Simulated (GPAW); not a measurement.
A run of GPAW 26.7.0:

File run.py:

```python
from ase import Atoms
from ase.calculators.mixing import SumCalculator
from ase.filters import FrechetCellFilter
from ase.io import write
from ase.optimize import BFGS
from dftd3.ase import DFTD3
from gpaw import GPAW, PW, setup_paths

setup_paths.insert(0, '.')

atoms = Atoms(['Pd', 'Pd', 'Pd', 'Co'],
              cell=[[3.85037485, 0.0, 0.0],
                    [0.0, 3.85037485, 0.0],
                    [0.0, 0.0, 3.85037485]],
              scaled_positions=[[0.5, 0.5, 0.0],
                                [0.5, 0.0, 0.5],
                                [0.0, 0.5, 0.5],
                                [0.0, 0.0, 0.0]],
              pbc=True)
atoms.set_initial_magnetic_moments([0.0, 0.0, 0.0, 2.0])

calc = GPAW(mode=PW(600),
            xc='PBEsol',
            kpts={'size': (5, 5, 5), 'gamma': True},
            occupations={'name': 'fermi-dirac', 'width': 0.05},
            nbands=50,
            convergence={'density': 1e-05, 'forces': 0.0001},
            maxiter=150,
            txt='gpaw.txt')
atoms.calc = SumCalculator([calc, DFTD3(method='pbesol', damping='d3bj')])
opt = BFGS(FrechetCellFilter(atoms), trajectory='relax.traj', logfile='-')
done = opt.run(fmax=0.02, steps=60)
calc.write('gs.gpw')
write('result.traj', atoms)
print('Converged:', done)
print('Cell:', atoms.cell.cellpar().round(4))
print('Volume:', round(atoms.get_volume(), 4))
print(atoms.get_scaled_positions().round(5))
```

Potentials or basis: PAW data sets generated in the run's folder for this functional, pw.

Launch:

```bash
$ gpaw-setup -f PBEsol Co Pd
$ OMP_NUM_THREADS=1 python run.py
```

Hardware: 1 thread of Arm Neoverse V1 (shared host).

**Question.** Estimate the wall time of this run.

**Answer.** It took 4 min on 1 thread of Arm Neoverse V1, with other jobs on the host, peak memory 0.25 GiB. Counts: scf iterations 63, plane waves 1935, bands 50, k points 10, ion steps 4.
